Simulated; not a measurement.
Ca₂Pb, space group Fm-3m: an all-electron equation of state, run with an electronic-structure code, Python API.

Script `ca2pb_eos_lapw.py`:
```python
"""All-electron equation of state of Ca2Pb."""

import dft as az
from ase.eos import EquationOfState
from ase.units import GPa
import numpy as np

vectors0 = np.array([
    [0.0, 3.801573, 3.801573],
    [3.801573, 0.0, 3.801573],
    [3.801573, 3.801573, 0.0],
])
sites = [
    ("Ca", [0.75, 0.75, 0.75]),
    ("Ca", [0.25, 0.25, 0.25]),
    ("Pb", [0.0, 0.0, 0.0]),
]


def make_crystal(cell):
    crystal = az.Crystal(lattice=az.Lattice.of(cell))
    for symbol, position in sites:
        crystal = crystal.atom(symbol, position)
    return crystal


def main() -> None:
    volumes, energies = [], []
    for scale in np.linspace(0.94, 1.06, 7):
        cell = vectors0 * scale ** (1 / 3)
        setup = (
            make_crystal(cell).calculation()
            .functional("pbesol")
            .occupations("fermi_dirac")
            .kpoints(7, 7, 7)
            .pseudopotentials("all_electron", lapw=True)
        )
        data = setup.run().report
        volumes.append(abs(np.linalg.det(cell)) / len(sites))
        energies.append(data["free_energy_ev"] / len(sites))
        print(f"{scale:.3f} {volumes[-1]:9.4f} A^3/atom {energies[-1]:16.5f} eV/atom  (estimated basis error {1000 * data['lapw_basis_errors']['total_ev_per_atom']:.2f} meV/atom)")
    v0, e0, bulk = EquationOfState(volumes, energies, eos="birchmurnaghan").fit()
    print(f"V0 = {v0:.4f} A^3/atom, B0 = {bulk / GPa:.1f} GPa")


if __name__ == "__main__":
    main()
```

From its runs, with one value withheld:

| V (Å³/atom) | F less the lowest row shown (meV/atom) |
| --- | --- |
| 34.429 | 3.30 |
| 35.162 | 0.12 |
| 35.894 | 0.00 |
| 36.627 | ? |
| 37.359 | 7.76 |
| 38.092 | 15.10 |
| 38.824 | 24.43 |

What is the missing energy at 36.627 Å³ an atom?

A third-order Birch-Murnaghan fit, E = E0 + (9 V0 B0 / 16) [(t - 1)³ B' + (t - 1)² (6 - 4t)] with t = (V0/V)^(2/3), through the 6 rows shown gives V0 = 35.554 Å³, B0 = 30.7 GPa, B' = 4.25 and E0 = -0.31 meV. At V = 36.627 Å³, t = 0.98037, and the fit interpolates to 2.64 meV. The run gave 2.64 meV, a miss of 0.00 meV.

Reading the output:
- Spin-orbit coupling, which matters for elements this heavy, is left out.
- The structure comes from a database of computed cells and needn't be a stable or known phase.
- Wall time of the script: 94 s on 1 thread of Arm Neoverse V1, on a shared host, peak memory 0.39 GiB.
